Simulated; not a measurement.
Bi2O3 (P-3m1) from a database structure, relaxed with r2SCAN+rVV10, was run in a PAW code under altered settings. All numbers are computed, without spin polarisation but where a row says otherwise.

```
Bi O
1.0
     3.85111    0.00000    0.00000
    -1.92556    3.33516    0.00000
     0.00000    0.00000    5.89544
Bi O
2 3
Direct
  0.66667 0.33333 0.75672
  0.33333 0.66667 0.24328
  0.66667 0.33333 0.36850
  0.33333 0.66667 0.63150
  0.00000 0.00000 0.00000
```

The base run's other keys:
```yaml
kpoints:
  mp_grid: { grid: [6, 6, 4] }
hamiltonian:
  xc: pbe
scf:
  occupations: { method: fixed }
  n_extra_bands: 5
```

It takes 8 iterations with 1495 plane waves at 420 eV and 24 k points, and leaves a mean stress of +5.58 GPa. The gap over this mesh is 1.129 eV. It ran on 4 threads of Arm Neoverse N1, with other jobs on the host.

Outcomes, with energy and stress as changes against the base:

| setting | outcome | ΔF (meV/atom) | Δ mean stress (GPa) | gap on the mesh (eV) | iterations | wall time |
| --- | --- | --- | --- | --- | --- | --- |
| basis.ecutwfc: 300 | converged, warned | +291 | +0.06 | 1.114 | 8 | 1.1 s |
| hamiltonian.xc: r2scan (cutoff then 500 eV) | converged | – | -4.10 | 1.476 | 8 | 4.3 s |
| basis.ecutwfc: 750 | converged | -4.4 | -0.02 | 1.130 | 8 | 3.2 s |
| scf.n_extra_bands: 24 | converged | 0.0 | 0.00 | 1.129 | 8 | 2.1 s |
| scf.occupations: methfessel_paxton 0.5 | converged | +2.7 | -0.06 | 1.132 | 8 | 1.6 s |
| kpoints.mp_grid.shift: [0.5, 0.5, 0.5] | converged, warned | -0.2 | 0.00 | 1.522 | 8 | 2.5 s |
| scf.n_extra_bands: 1 | converged | 0.0 | 0.00 | 1.129 | 8 | 1.5 s |
| scf.occupations: fermi_dirac 0.05 | converged | 0.0 | 0.00 | 1.129 | 8 | 1.6 s |
| scf.occupations: fermi_dirac 0.001 | converged | 0.0 | 0.00 | 1.129 | 8 | 1.6 s |
| scf.n_extra_bands: 0 | converged | 0.0 | 0.00 | 1.129 | 8 | 1.5 s |
| scf.mixing.ndim: 30 | converged | 0.0 | 0.00 | 1.129 | 7 | 1.6 s |
| magnetization.initial_magnetization: 0.5 | refused | – | – | – | – | 0.07 s |
| scf.n_bands: 12 | refused | – | – | – | – | 0.03 s |

A dash marks a value that wasn't obtained or can't be compared. Stress is positive in compression. Its mean hides that meshes of lower symmetry stress the axes unequally. The base took 1.6 s.

- basis.ecutwfc: 300. 905 plane waves in place of 1495. The free energy moves by +291 meV an atom, the mean stress by +0.06 GPa and the gap on the mesh by -0.016 eV (to 1.114). The basis is too small: these are errors of the cutoff. Warned: cutoff below recommended.
- hamiltonian.xc: r2scan. The cutoff follows the functional, from 420 to 500 eV. The mean stress moves by -4.10 GPa and the gap on the mesh by +0.346 eV (to 1.476). It's another functional on the same cell, so totals aren't comparable.
- scf.occupations: methfessel_paxton 0.5. The free energy moves by +2.7 meV an atom, the mean stress by -0.06 GPa and the gap on the mesh by +0.002 eV (to 1.132). The term −TS is +6.0 meV an atom, of a sign that arises since this scheme's broadening is partly negative. The width begins to be felt.
- kpoints.mp_grid.shift: [0.5, 0.5, 0.5]. The free energy moves by -0.2 meV an atom, the mean stress by 0.00 GPa and the gap on the mesh by +0.392 eV (to 1.522). The mesh breaks the crystal's symmetry, so the stress, and any force that symmetry no longer fixes, lose it too. The gap changes mostly because other points are sampled; a mesh that misses a band edge overestimates it. Warned: symmetry narrowed by mesh.
- magnetization.initial_magnetization: 0.5. It is rejected at once. Error: inconsistent input (scf.occupations.method, magnetization): a σ = 0 step fill (method: fixed, or a smearing width below the step floor) with no hard lock on the total moment puts the same N_el/2 bands in each spin channel, which gives a total moment of zero, but the starting moments sum to +0.5000 μB […]
- scf.n_bands: 12. It is rejected at once. Error: YAML parse error: line 19 column 3: unknown field `n_bands`, expected one of max_iter, algorithm, n_extra_bands, self_checks, convergence, lower_state_search, omitted_lower_state_checks, lower_solution_reach, mixing, occupations, eigensolver, initial_density, exx

Within 1 meV an atom, 0.1 GPa and 0.005 eV of the base stay: scf.n_extra_bands: 24; scf.n_extra_bands: 1; scf.occupations: fermi_dirac 0.05; scf.occupations: fermi_dirac 0.001; scf.n_extra_bands: 0; scf.mixing.ndim: 30.

Spin-orbit coupling is left out; in compounds of Pb, Bi, Tl or Hg it can lower a gap by up to about 1 eV, split its edges or invert the bands.
